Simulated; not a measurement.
# Al3Ni: further runs on the relaxed cell

One table from this session's results is given with a row withheld; the runs are named, their logs left out.

Computed with an electronic-structure code (DFT PBE, scalar-relativistic, plane waves, PAW, unless a step's input says otherwise).

**The starting structure**

It takes space group Pnma (No. 62, orthorhombic). Conventional cell: a = 6.641 Å, b = 7.385 Å, c = 4.804 Å, α = 90.00°, β = 90.00°, γ = 90.00°. Al (site symmetry m) is surrounded by 3 Ni at 2.45 to 2.69 Å and 6 Al at 2.81 to 2.89 Å. Al (site symmetry 1) is surrounded by 3 Ni at 2.45 to 2.49 Å and 7 Al at 2.74 to 2.89 Å. Around Ni (site symmetry m) lie 9 Al at 2.45 to 2.69 Å.

As a file:

```
CELL_PARAMETERS angstrom
6.64122 0.00000 0.00000
0.00000 7.38454 0.00000
0.00000 0.00000 4.80359
ATOMIC_POSITIONS crystal
Al 0.00825 0.25000 0.91609
Al 0.17116 0.44422 0.36559
Al 0.17116 0.05578 0.36559
Al 0.32884 0.55578 0.86559
Al 0.67116 0.44422 0.13441
Al 0.82884 0.94422 0.63441
Al 0.67116 0.05578 0.13441
Al 0.82884 0.55578 0.63441
Al 0.32884 0.94422 0.86559
Al 0.50825 0.25000 0.58391
Al 0.99175 0.75000 0.08391
Al 0.49175 0.75000 0.41609
Ni 0.87040 0.25000 0.44256
Ni 0.37040 0.25000 0.05744
Ni 0.12960 0.75000 0.55744
Ni 0.62960 0.75000 0.94256
```

It goes back to an entry of the Materials Project, which need not be the stable form.

This cell was relaxed beforehand with the same method: volume 14.72 Å³/atom, gap on the mesh none (metal).

Set-up of the first run:

input.yaml

```yaml
crystal:
  lattice:
    - [6.6412151687, 0.0, 0.0]
    - [0.0, 7.3845440266, 0.0]
    - [0.0, 0.0, 4.8035901559]
  atoms:
    - { symbol: Al, position: [0.0082527737, 0.25, 0.9160850992] }
    - { symbol: Al, position: [0.1711635269, 0.4442178643, 0.3655949379] }
    - { symbol: Al, position: [0.1711635269, 0.0557821357, 0.3655949379] }
    - { symbol: Al, position: [0.3288364731, 0.5557821357, 0.8655949379] }
    - { symbol: Al, position: [0.6711635269, 0.4442178643, 0.1344050621] }
    - { symbol: Al, position: [0.8288364731, 0.9442178643, 0.6344050621] }
    - { symbol: Al, position: [0.6711635269, 0.0557821357, 0.1344050621] }
    - { symbol: Al, position: [0.8288364731, 0.5557821357, 0.6344050621] }
    - { symbol: Al, position: [0.3288364731, 0.9442178643, 0.8655949379] }
    - { symbol: Al, position: [0.5082527737, 0.25, 0.5839149008] }
    - { symbol: Al, position: [0.9917472263, 0.75, 0.0839149008] }
    - { symbol: Al, position: [0.4917472263, 0.75, 0.4160850992] }
    - { symbol: Ni, position: [0.8704023081, 0.25, 0.4425566665] }
    - { symbol: Ni, position: [0.3704023081, 0.25, 0.0574433335] }
    - { symbol: Ni, position: [0.1295976919, 0.75, 0.5574433335] }
    - { symbol: Ni, position: [0.6295976919, 0.75, 0.9425566665] }
basis:
  ecutwfc: 420
kpoints:
  mp_grid: { grid: [6, 6, 8] }
hamiltonian:
  xc: pbesol
scf:
  occupations: { method: gaussian, width: 0.1 }
output:
  forces: true
  stress: true
  eigenvalues: true
relax:
  adjacent_minimum: "off"
  f_tol: 0.005
  max_steps: 50
  cell: { stress_tol: 0.05 }
```

Launch:

```console
$ dft run input.yaml --threads 8 --pin off --max-ram 22528MiB --backend cpu --events-out ev --progress --plain --runs-dir out
```

Among the steps run: Relaxing with PBEsol; Relaxing with PBE+D3(BJ); The cell under LDA; The cell under r2SCAN.

One table of the session follows, with a row left open; its other results are not shown here.

It belongs to the step «One structure, several functionals». 

```
functional  a (Å)  b (Å)  c (Å)  volume (Å³/atom)
       PBE  6.641  7.385  4.804             14.72
    PBEsol  6.589  7.317  4.763             14.35
PBE+D3(BJ)  6.565  7.299  4.742             14.20
       LDA  6.527  7.251  4.722             13.97
    r2SCAN      ?      ?      ?                 ?
```

Q: Estimate the row for r2SCAN from the others.

The run gave: a (Å): 6.597; b (Å): 7.308; c (Å): 4.751; volume (Å³/atom): 14.32. In the column «a (Å)» it lies between PBEsol (6.589) and PBE (6.641).

The final runs have no spin polarisation, so no magnetic state was tried and one may lie lower.

Wall times with 16 atoms in the input, where recorded: PBEsol cell relaxation, 87 s; PBE+D3(BJ) cell relaxation, 96 s; LDA cell relaxation, 99 s; PBE cell relaxation, 1.7 min; r2SCAN cell relaxation, 2.8 min. They ran on 8 threads of Intel Xeon Platinum 8259CL (Skylake/Cascade Lake). Each time covers all that its run computed. The hosts were shared with other jobs. The program was a development build.
